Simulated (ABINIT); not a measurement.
Crystal: LaC2.

```xyz
3
Lattice="-1.9670 1.9670 3.2860 1.9670 -1.9670 3.2860 1.9670 1.9670 -3.2860" Properties=species:S:1:pos:R:3 pbc="T T T"
La    0.0000    0.0000    0.0000
C     0.0000    0.0000    3.9235
C     0.0000    0.0000    2.6485
```

| Item | Value |
| --- | --- |
| Program | ABINIT 10.8.3 (patched build) |
| Task | relaxation of cell and atoms |
| Functional | LDA |
| Potentials or basis | JTH PAW LDA v2.0 |
| Cutoff | 544 eV |
| k mesh | 8 × 8 × 8 |
| Occupations | fermi-dirac, width 0.05 eV |
| Spin | no spin polarisation |

At the start: pressure -3.5 GPa; volume 16.95 Å³/atom.

How do energy, volume and symmetry change on relaxing?

Over 8 steps the energy falls by 12.6 meV/atom and the volume is 16.19 Å³/atom (-4.5 %); space group I4/mmm (No. 139, to 0.05 Å).

The path:
| step | energy change (eV) | largest force (eV/Å) | pressure (GPa) | volume (Å³) |
| --- | --- | --- | --- | --- |
| 1 | 0.0000 | 0.8149 | -3.48 | 50.86 |
| 2 | -0.0181 | 0.1171 | -3.67 | 50.32 |
| 3 | -0.0363 | 0.2188 | -1.02 | 48.95 |
| 4 | -0.0376 | 0.0615 | -0.04 | 48.59 |
| 5 | -0.0377 | 0.0164 | 0.04 | 48.57 |
| 6 | -0.0379 | 0.0173 | 0.04 | 48.55 |
| 7 | -0.0379 | 0.0049 | 0.01 | 48.55 |
| 8 | -0.0379 | 0.0002 | 0.00 | 48.56 |

Final structure:
```
La C
1.0
    -1.93272    1.93272    3.24974
     1.93272   -1.93272    3.24974
     1.93272    1.93272   -3.24974
La C
1 2
Direct
  0.00000 0.00000 0.00000
  0.59890 0.59890 0.00000
  0.40110 0.40110 0.00000
```

Caveat: the atomic spheres overlap.

Cost: the LDA cell relaxation behind this (3 atoms in its input) took 6.8 min on one thread of Intel Xeon Platinum 8488C (Sapphire Rapids). The command was `abinit run.abi > log 2>&1`. The host was shared, so the time is rough.
